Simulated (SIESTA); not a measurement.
Equation of state of NbRu under LDA

Symmetry: Pm-3m, No. 221, cubic system. The conventional cell has a = 3.184 Å, b = 3.184 Å, c = 3.184 Å, α = 90.00°, β = 90.00°, γ = 90.00°. Ru (site symmetry m-3m) is surrounded by 8 Nb at 2.76 Å. Nb (site symmetry m-3m) is surrounded by 8 Ru at 2.76 Å.

The cell was scaled at fixed shape and fractions and run with SIESTA, files PseudoDojo sr-lda-0.4.1-standard, DZP (energy shift 0.003 Ry; two zetas on semicore shells); LDA, k mesh 8 × 8 × 8 on the cell of 2 atoms, fermi-dirac occupations of 0.05 eV, no spin polarisation, no spin-orbit coupling. Energies are those that the program minimises, any entropy of the smearing included. For a metal such a mesh isn't converged to the digits shown.

```csv
V (Å³/atom),energy over the lowest row (meV/atom)
15.1711,1.26
15.4939,0.00
15.8167,9.58
16.1395,28.84
16.4623,56.77
16.7850,?
17.1078,134.77
```

Q: Fit the third-order Birch-Murnaghan form, give V0, B0 and B′, and predict the energy left open.

A: With y = (V0/V)^(2/3), E = E0 + (9 V0 B0/16) [(y - 1)³ B′ + (y - 1)² (6 - 4y)]. Least squares through the rows shown give V0 = 15.3669 Å³/atom, E0 = -0.88 meV, B0 = 268.4 GPa (1 eV/Å³ = 160.218 GPa) and B′ = 4.51, with a largest miss of 0.02 meV. At V = 16.7850 the form with these constants gives 92.33 meV; the run gave 92.36 meV an atom.

Cost: a run of the LDA equation of state behind this (2 atoms in its input) needed 11 min on one thread of Arm Neoverse V2. The host was shared, so the time is rough.
